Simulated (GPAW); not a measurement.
# Ge (I4_1/amd) in GPAW: notebook

Aim: see how the results for Ge move with the level of theory and the settings. Levels: PBE, LDA, PBEsol. Tasks: single point, relaxation of cell and atoms.

All numbers are computed with GPAW 26.7.0; they aren't measurements. Logs are shortened: lines on timing, memory, paths and dates and some standing lists are left out, and cuts for length are marked. The log counts tension as positive stress, the text compression.

## (1) The structure

Symmetry: I4_1/amd, No. 141, tetragonal system. Conventional cell: a = 5.149 Å, b = 5.149 Å, c = 2.795 Å, α = 90.00°, β = 90.00°, γ = 90.00°. Around Ge (site symmetry -4m2) lie 6 Ge at 2.67 to 2.79 Å.

This isn't the form of Ge at room conditions, which is diamond.

## (2) Single point, PBE

run.py

```python
from ase.io import read
from gpaw import PW
from gpaw.dft import DFT

atoms = read('POSCAR')

dft = DFT(atoms,
          mode=PW(600),
          xc='PBE',
          kpts={'size': (11, 11, 11), 'gamma': True},
          occupations={'name': 'fermi-dirac', 'width': 0.05},
          nbands=11,
          convergence={'density': 1e-05, 'energy': 1e-05},
          maxiter=150,
          txt='gpaw.txt')
print(f'Energy: {dft.calculate_energy():.6f} eV')
print('Forces (eV/A):')
print(dft.calculate_forces().round(4))
print('Stress (eV/A^3):', dft.calculate_stress().round(6))
dft.write_gpw_file('gs.gpw')
```

POSCAR

```
Ge
1.0
   -2.5744897190      2.5744897190      1.3974126432
    2.5744897190     -2.5744897190      1.3974126432
    2.5744897190      2.5744897190     -1.3974126432
Ge
2
Direct
    0.5000000000      0.5000000000      0.0000000000
    0.2500000000      0.7500000000      0.5000000000
```

Potentials or basis: GPAW PAW data sets (gpaw-data 1.2.1), pw.

Started as:

```sh
OMP_NUM_THREADS=1 python run.py
```

gpaw.txt:

```text
Diagonalizing LCAO Hamiltonian
Converting LCAO to pw mode

       Ge    Ge

Atoms  # Å, Bohr magnetons
|   | symbol |        x |        y |        z |    initial magnetic moments |
|---|--------|----------|----------|----------|-----------------------------|
| 0 |     Ge | 0.000000 | 0.000000 | 1.397413 | ( 0.0000,  0.0000,  0.0000) |
| 1 |     Ge | 2.574490 | 0.000000 | 0.698706 | ( 0.0000,  0.0000,  0.0000) |

Unit cell  # Å
| periodic |         x |         y |         z |  lengths |     angles |
|----------|-----------|-----------|-----------|----------|------------|
|      yes | -2.574490 |  2.574490 |  1.397413 | 3.899841 |  97.376984 |
|      yes |  2.574490 | -2.574490 |  1.397413 | 3.899841 |  97.376984 |
|      yes |  2.574490 |  2.574490 | -1.397413 | 3.899841 | 138.005201 |

Number of symmetries: 8
Symmetry operations  # r_c * U_cc + t_c -> r_c
|   | kind |            matrix            |
|---|------|------------------------------|
| 0 |  σ   |  1, 1, 1,  0, 0,-1,  0,-1, 0 |
| 1 |  E   |  1, 0, 0,  0, 1, 0,  0, 0, 1 |
| 2 |  C2  |  0, 1, 0,  1, 0, 0, -1,-1,-1 |
| 3 |  S4  |  0, 0, 1, -1,-1,-1,  0, 1, 0 |
| 4 |  σ   |  0, 0,-1,  1, 1, 1, -1, 0, 0 |
| 5 |  C2  |  0,-1, 0, -1, 0, 0,  0, 0,-1 |
| 6 |  C2  | -1, 0, 0,  0,-1, 0,  1, 1, 1 |
| 7 |  S4  | -1,-1,-1,  0, 0, 1,  1, 0, 0 |

BZ-sampling:
  Number of BZ points: 1331
  Number of IBZ points: 126

  Monkhorst-Pack size: [11, 11, 11]
  Monkhorst-Pack shift: [0, 0, 0]

K-points  # in reciprocal-cell coordinates
|     |                                coordinates |     weight |
|-----|--------------------------------------------|------------|
|   0 | (  0.00000000,   0.00000000,   0.00000000) | 0.00075131 |
|   1 | (  0.09090909,  -0.09090909,   0.00000000) | 0.00300526 |
|   2 | (  0.09090909,  -0.09090909,   0.09090909) | 0.00300526 |
|   3 | (  0.09090909,   0.00000000,   0.00000000) | 0.00601052 |
|   4 | (  0.09090909,   0.09090909,  -0.09090909) | 0.00150263 |
|   5 | (  0.18181818,  -0.18181818,   0.00000000) | 0.00300526 |
|   6 | (  0.18181818,  -0.18181818,   0.09090909) | 0.00601052 |
|   7 | (  0.18181818,  -0.18181818,   0.18181818) | 0.00300526 |
|   8 | (  0.18181818,  -0.09090909,   0.00000000) | 0.01202104 |
|   9 | (  0.18181818,  -0.09090909,   0.09090909) | 0.00601052 |
| ... |                                            |            |
| 125 | (  0.45454545,   0.45454545,   0.45454545) | 0.00601052 |

Plane wave coefficients: 1258
Cutoff: 600.0 eV

Spin-components: 1 (collinear spins)
Bands:           11
Projectors:      10
Spin-degeneracy: 2
Datatype:        complex128

Parallelization:
  kpt:    1
  domain: 1
  band:   1

Density:
  Valence electrons: 8.0
  Components: 1
  Grid points: [24 24 24]
  Charge: 0.0  # |e|

Potential:
  Grid points: [24 24 24]

species:
  Ge:
    name:    Germanium
    Z:       32.0
    valence: 4
    core:    28
    charge:  0.0  # [|e|]
    compensation charges:
      type: gauss
      rc: 0.32  # [Å]
      lmax: 2
    cutoffs:
      filter: 1.77  # [Å]
      core: 3.42  # [Å]
    projectors
    | kind |    occ | energy [eV] | rcut [Å] |
    |------|--------|-------------|----------|
    |   4s |  2.000 |     -11.726 |    1.005 |
    |   4p |  2.000 |      -3.896 |    1.005 |
    |    s |        |      15.485 |    1.005 |
    |    p |        |      23.315 |    1.005 |
    |    d |        |       0.000 |    1.005 |

    Using partial waves for Ge as LCAO basis

Reference energy: -114195.275705  # eV

eigensolver:
  PPCG
  Converge bands: occupied
  niter=2

density mixing:
  MSR1-Mixer
  Pratt-step length: 0.05
  Maximum mixing coefficient: 0.75
  Old densities: 10
  SVD Regularization: 0.005
  Good broyden scale: 1.0
  Trust region scale: 1.0
  Backstep threshold: 4.0
  History deletion threshold: 6.0
  Fourier metric: weight=20.0, sigma=0.015

occupation numbers:
  Fermi-Dirac:
    width: 0.0500  # eV

poisson solver:
  ecut: 4800.0  # eV

xc functional:
  name: PBE with 2 nearest neighbor stencil

convergence criteria:
- Maximum integral of absolute [dens]ity change: 1e-05 electrons / valence electron
- Maximum [total energy] change in last 3 cyles: 1e-05 eV / valence electron
- Maximum integral of absolute [eigenst]ate change: 4e-08 eV^2 / valence electron
maximum number of iterations: 150

SCF iterations
|iter     | |      energy | eigst |  dens |
|---------|-|-------------|-------|-------|
|iter:   1| |   -8.582675 | -0.71 |       |
|iter:   2| |   -8.583105 | -3.09 | -1.18 |
|iter:   3| |   -8.580083 | -3.52 | -1.20 |
|iter:   4| |   -8.580303 | -4.33 | -1.71 |
|iter:   5| |   -8.580287 | -5.51 | -2.67 |
|iter:   6| |   -8.580287c| -7.25 | -3.75 |
|iter:   7| |   -8.580287c| -7.90c| -4.46 |
|iter:   8| |   -8.580287c| -9.03c| -5.28c|
SCF steps: 8
Energy contributions relative to reference atoms: (reference = -114195.275705)

Energy contributions:
  Kinetic:          18.925856
  Coulomb:         -16.571046
  Zero:             -0.002915
  External:          0.000000
  Xc:              -10.928159
  Entropy:          -0.008049
  Spinorbit:         0.000000
  ----------------------------
  Free energy:      -8.584312
  Extrapolated:     -8.580287

Forces  # eV/Ang
|       x |       y |       z |
|---------|---------|---------|
| 0.00000 | 0.00000 | 0.00000 |  # Ge   0
| 0.00000 | 0.00000 | 0.00000 |  # Ge   1

Stress tensor  # eV/Ang^3
|         x |         y |         z |
|-----------|-----------|-----------|
| -0.019580 | -0.000000 | -0.000000 |
| -0.000000 | -0.019580 |  0.000000 |
| -0.000000 |  0.000000 | -0.017975 |

Writing to gs.gpw (mode='')

  __  _  _
 | _ |_)|_||  |
 |__||  | ||/\| - 26.7.0

Input parameters:
  mode=PW(ecut=600.0),
  convergence={'density': 1e-05, 'energy': 1e-05},
  kpts=MonkhorstPack(size=(11, 11, 11), gamma=True),
  maxiter=150,
  nbands=11,
  occupations=Occupations(name='fermi-dirac', width=0.05),
  xc=XC(name='PBE')
# Writing to gs.gpw (mode='')
```

Run time: 28 s. Hardware: 1 thread of Arm Neoverse V2, shared host; peak memory 0.19 GiB.

What came out:

| Quantity | Value |
| --- | --- |
| Free energy | -8.5843 eV |
| Pressure | 3.1 GPa |
| Band gap on the k mesh | none (metal or under the smearing width) |

Levels at points of the mesh, in eV from the Fermi level:
```csv
k point,band 1,band 2,band 3,band 4,band 5,band 6,band 7
"(0.00, 0.00, 0.00)",-13.33,-4.09,-2.36,-2.36,3.24,7.60,7.60
```

## (3) Relaxation of cell and atoms, LDA

run.py

```python
from ase.filters import FrechetCellFilter
from ase.io import read, write
from ase.optimize import LBFGS
from gpaw import GPAW, PW

atoms = read('POSCAR')

calc = GPAW(mode=PW(600),
            xc='LDA',
            kpts={'size': (11, 11, 11), 'gamma': True},
            occupations={'name': 'fermi-dirac', 'width': 0.05},
            nbands=11,
            convergence={'density': 1e-05, 'forces': 0.0001},
            maxiter=150,
            txt='gpaw.txt')
atoms.calc = calc
opt = LBFGS(FrechetCellFilter(atoms), trajectory='relax.traj', logfile='-')
done = opt.run(fmax=0.02, steps=100)
calc.write('gs.gpw')
write('result.traj', atoms)
print('Converged:', done)
print('Cell:', atoms.cell.cellpar().round(4))
print('Volume:', round(atoms.get_volume(), 4))
print(atoms.get_scaled_positions().round(5))
```

POSCAR is that of step 2.

Potentials or basis: the program's PAW data sets (release 1.2.1) made for this functional, pw.

Started as:

```sh
OMP_NUM_THREADS=1 python run.py
```

Run time: 90 s. Hardware: 1 thread of Arm Neoverse V1, shared host; peak memory 0.23 GiB.

The run converged. Its results:

* Free energy: -10.0536 eV
* Relaxed volume: 17.92 Å³/atom
* Relaxed cell: a = 3.858 Å, b = 3.858 Å, c = 3.858 Å, α = 97.36°, β = 97.36°, γ = 138.07°
* Space group after relaxing (to 0.05 Å): I4_1/amd (No. 141)
* Energy gained by relaxing: 4.6 meV/atom
* Ionic steps: 3
* Pressure after relaxing: 0.1 GPa
* Band gap on the k mesh: none (metal or under the smearing width)

Stress tensor (GPa, compression positive):
```
0.12 0.00 0.00
0.00 0.12 0.00
0.00 0.00 0.02
```

The path:
| step | energy change (eV) | largest force (eV/Å) | pressure (GPa) | volume (Å³) |
| --- | --- | --- | --- | --- |
| 1 | 0.0000 | 0.0000 | -2.53 | 37.05 |
| 2 | -0.0033 | 0.0000 | -2.07 | 36.82 |
| 3 | -0.0092 | 0.0000 | 0.09 | 35.84 |

Final structure:
```cif
data_structure
_symmetry_space_group_name_H-M 'P 1'
_symmetry_Int_Tables_number 1
_cell_length_a 3.8582
_cell_length_b 3.8582
_cell_length_c 3.8582
_cell_angle_alpha 97.356
_cell_angle_beta 97.356
_cell_angle_gamma 138.068
_cell_volume 35.84
loop_
_atom_site_label
_atom_site_type_symbol
_atom_site_fract_x
_atom_site_fract_y
_atom_site_fract_z
_atom_site_occupancy
Ge1 Ge 0.50000 0.50000 0.00000 1
Ge2 Ge 0.25000 0.75000 0.50000 1
```

Levels at points of the mesh, in eV from the Fermi level:
```tsv
k point	band 2	band 3	band 4	band 5	band 6	band 7
(0.00, 0.00, 0.00)	-4.12	-2.45	-2.45	3.26	7.73	7.73
```

Caveat: the real-space grid changes only in steps as the cell moves.

## (4) Relaxation of cell and atoms, PBEsol, target pressure -1 GPa, at which the enthalpy is minimised

run.py

```python
from ase import Atoms
from ase.filters import FrechetCellFilter
from ase.io import write
from ase.optimize import BFGS
from ase.units import GPa
from gpaw import GPAW, PW, setup_paths

setup_paths.insert(0, '.')

atoms = Atoms(['Ge', 'Ge'],
              cell=[[-2.574489719, 2.574489719, 1.3974126432],
                    [2.574489719, -2.574489719, 1.3974126432],
                    [2.574489719, 2.574489719, -1.3974126432]],
              scaled_positions=[[0.5, 0.5, 0.0],
                                [0.25, 0.75, 0.5]],
              pbc=True)

calc = GPAW(mode=PW(600),
            xc='PBEsol',
            kpts={'size': (11, 11, 11), 'gamma': True},
            occupations={'name': 'fermi-dirac', 'width': 0.05},
            nbands=11,
            convergence={'density': 1e-05, 'forces': 0.0001},
            maxiter=150,
            txt='gpaw.txt')
atoms.calc = calc
opt = BFGS(FrechetCellFilter(atoms, scalar_pressure=-1 * GPa), trajectory='relax.traj', logfile='-')
done = opt.run(fmax=0.01, steps=100)
calc.write('gs.gpw')
write('result.traj', atoms)
print('Converged:', done)
print('Cell:', atoms.cell.cellpar().round(4))
print('Volume:', round(atoms.get_volume(), 4))
print(atoms.get_scaled_positions().round(5))
```

Potentials or basis: PAW data sets generated in the run's folder for this functional, pw.

Started as:

```sh
gpaw-setup -f PBEsol Ge
OMP_NUM_THREADS=1 python run.py
```

Wall time 2.1 min (1 thread of Arm Neoverse V1, shared host); peak memory 0.29 GiB.

The run converged. Its results:

```yaml
Free_energy: -9.5459 eV
Relaxed_volume: 18.61 Å³/atom
Relaxed_cell: a = 3.909 Å, b = 3.909 Å, c = 3.909 Å, α = 97.32°, β = 97.32°, γ = 138.18°
Space_group_after_relaxing_to_0.05_Å: I4_1/amd (No. 141)
Energy_change_on_relaxing_the_enthalpy_is_what_falls: +0.4 meV/atom
Ionic_steps: 5
Pressure_after_relaxing: -1.0 GPa
Band_gap_on_the_k_mesh: none (metal or under the smearing width)
```

The path:
```csv
step,energy change (eV),largest force (eV/Å),pressure (GPa),volume (Å³)
1,0.0000,0.0000,-0.71,37.05
2,0.0001,0.0000,-0.76,37.08
3,0.0008,0.0000,-1.05,37.22
4,0.0008,0.0000,-1.06,37.22
5,0.0008,0.0000,-1.03,37.21
```

Final structure:
```
CELL_PARAMETERS angstrom
-2.58230 2.58230 1.39519
2.58230 -2.58230 1.39519
2.58230 2.58230 -1.39519
ATOMIC_POSITIONS crystal
Ge 0.50000 0.50000 0.00000
Ge 0.25000 0.75000 0.50000
```

Levels at points of the mesh, in eV from the Fermi level:
```tsv
k point	band 1	band 2	band 3	band 4	band 5	band 6	band 7
(0.00, 0.00, 0.00)	-13.29	-4.16	-2.36	-2.36	3.19	7.53	7.53
```

Caveat: the real-space grid changes only in steps as the cell moves.

## (5) The reference run

An earlier run on the cell as given: functional PBE; potentials or basis GPAW PAW data sets (gpaw-data 1.2.1); cutoff 600 eV; basis pw; k mesh 11 × 11 × 11; occupations fermi-dirac, width 0.05 eV; no spin polarisation.

* Pressure: 3.1 GPa
* Band gap on the k mesh: none (metal or under the smearing width)

## (6) Summary

```tsv
task	level	potentials or basis	cell	optimizer	fmax	max steps	convergence	target pressure	gap on the mesh (eV)	pressure (GPa)
single point	PBE	GPAW PAW data sets (gpaw-data 1.2.1), pw	as given	-	-	-	-	-	none	3.1
relaxation of cell and atoms	LDA	the program's PAW data sets (release 1.2.1) made for this functional, pw	relaxed	LBFGS	0.02 eV/Å	100	density=1e-05 forces=0.0001	-	none	0.1
relaxation of cell and atoms	PBEsol	PAW data sets generated in the run's folder for this functional, pw	relaxed to -1 GPa	BFGS	0.01 eV/Å	100	density=1e-05 forces=0.0001	-1 GPa	none	-1.0
```

Alike in all rows: no spin polarisation; k mesh 11 × 11 × 11; cutoff (eV) 600; smearing fermi-dirac 0.05 eV.

Caveats: the real-space grid changes only in steps as the cell moves (some runs).

Absolute energies hang on the potentials; compare differences alone.
